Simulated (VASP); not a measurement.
Input of a VASP 6.6.1 run:

File INCAR:

```
PREC = Accurate ; ENCUT = 900
EDIFF = 1E-6 ; ISMEAR = -1
SIGMA = 0.05 ; LREAL = False
LASPH = True ; NELM = 60
ALGO = Normal ; ISIF = 3
LWAVE = False ; LCHARG = False
GGA = PE ; IBRION = 2
NSW = 40 ; EDIFFG = -0.005
```

The input KPOINTS:

```
regular mesh
0
Gamma
  9 9 9
```

The input POSCAR:

```
ZrS
1.0
    0.0000000000      2.6250000000      2.6250000000
    2.6250000000      0.0000000000      2.6250000000
    2.6250000000      2.6250000000      0.0000000000
Zr S
1 1
Direct
    0.0000000000      0.0000000000      0.0000000000
    0.5000000000      0.5000000000      0.5000000000
```

Potentials or basis: VASP PAW PBE potentials, release 64 (Zr_sv, S_h).

Launch:

```bash
$ cat potpaw_PBE.64/Zr_sv/POTCAR potpaw_PBE.64/S_h/POTCAR > POTCAR
$ mpirun -np 1 vasp_std > vasp.out
```

(1) Estimate the relaxed cell.

(2) What does it give for the space group after relaxing (to 0.05 Å)?

(3) Estimate the relaxed volume.

## Answers

(1) a = 3.698 Å, b = 3.698 Å, c = 3.698 Å, α = 60.00°, β = 60.00°, γ = 60.00°.

(2) Fm-3m (No. 225).

(3) 17.88 Å³/atom.

Time and hardware: the PBE cell relaxation behind this (2 atoms in its input) took 82 s (wall time) on one MPI rank of Intel Xeon Platinum 8375C (Ice Lake). The host was shared with other jobs, which can slow a run.
